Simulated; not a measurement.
# A run on TiSi that went wrong

The input below was meant for crystalline TiSi, with PBE, plane waves and PAW.

```yaml
crystal:
  lattice:
    - [3.798949, 0.0, 0.0]
    - [0.0, 1.806697, 2.139481]
    - [0.0, -1.806697, 2.139481]
  atoms:
    - { symbol: Ti, position: [0.0, 0.0, 0.1919] }
    - { symbol: Si, position: [1.8995, 0.0, 2.3819] }
basis:
  ecutwfc: 420
kpoints:
  mp_grid: { grid: [6, 8, 8] }
hamiltonian:
  xc: pbe
scf:
  occupations: { method: gaussian, width: 0.1 }
  max_iter: 79
output:
  forces: true
  stress: true
  eigenvalues: true
```

Command:

```bash
dft run input.yaml --threads 1 --pin off --max-ram 2560MiB --backend cpu --events-out ev --progress --plain --runs-dir out
```

The program printed (HF is the Harris–Foulkes energy, dr2 the density residual in eV):

```text
Pseudopotential: Si, paw, valence charge 4, recommended cutoff 420 eV (normal)
Crystal: 2 atoms, lattice volume = 29.369 Å³
Basis set: ecut = 420 eV, 573 PW (Γ), exchange–correlation on 54×40×40 points (8 copies of the dense FFT grid, shifted against one another)
Bands: 12, of which v1, the nominal top of the filled ones, is band 8 counted from 1 (7 counted from 0)
Symmetry: 1 space group operations
Space group: P1 (ITA 1), of the structure as read, at distance tolerance 3.1e-5 Å
k-points: 196 of 384 (time reversal used)
Initial density: superposition of atomic densities, corrected by the library's trained network
SCF iter   1: HF=-22421.792755 eV  Δρ=9.23e0  dr2=1.87e4
SCF iter   2: HF=-6838.960308 eV  Δρ=4.38e0  dr2=4.35e3
SCF iter   3: HF=-3341.266104 eV  Δρ=2.03e0  dr2=1.24e3
SCF iter   4: HF=-2910.634889 eV  Δρ=8.49e-1  dr2=1.48e2
   ...
SCF iter  12: HF=-2854.295299 eV  Δρ=1.54e-4  dr2=6.28e-6
SCF iter  13: HF=-2854.295288 eV  Δρ=1.53e-5  dr2=3.63e-8
SCF iter  14: F=-2854.295288 eV  HF=-2854.295288 eV  Δρ=6.53e-6  dr2=7.11e-9
SCF 1 converged in 14 iterations: F = -2854.295288 eV  dr2 = 7.11e-9
SCF converged after 14 iterations
Free energy (F): -2854.295288 eV
E sigma→0 (E₀):  -2854.291816 eV
Entropy (-TS):   -0.006945 eV (-3.472 meV/atom)
Fermi energy:    8.990745 eV
--- Forces (eV/Å), atoms counted from 1 ---
  atom   1  Ti   673.48807909   604.48087061  -714.31250857
  atom   2  Si  -673.48828216  -604.48057641   714.31236614
--- Stress (GPa, compression-positive) ---
     1390.379835    1259.599561   -1488.412317
     1259.599541    1127.011055   -1342.681415
    -1488.412273   -1342.681408    1584.121252
  P = ⅓ Tr σ = 1367.1707 GPa (13671.707 kbar)
```

**Question.** Which fault does the input hold?
A. Cartesian positions typed as fractional ones
B. Two atoms' positions swapped
C. A smearing that washes the moments out
D. No spin polarisation on a magnet
E. A cutoff far under the potentials' need

**Answer.** A. The positions, taken modulo the cell, no longer form the crystal. The cure is fractional positions.

The change to the input (which also takes the mesh and iteration limit of the reference run):

```diff
 crystal:
   atoms:
-    - { symbol: Ti, position: [0.0, 0.0, 0.1919] }
-    - { symbol: Si, position: [1.8995, 0.0, 2.3819] }
+    - { symbol: Ti, position: [0.0, 0.044836, 0.044836] }
+    - { symbol: Si, position: [0.5, 0.556664, 0.556664] }
 kpoints:
-  mp_grid: { grid: [6, 8, 8] }
+  mp_grid: { grid: [12, 16, 16] }
 scf:
-  max_iter: 79
```

The mended run converges, with a pressure of -0.10 GPa, a largest force of 0.039 eV/Å, no gap. The faulty run's energy lay 141 eV per atom higher.

The mended run took 22 s on 1 thread of Arm Neoverse V1 (shared host), peak memory 0.48 GiB.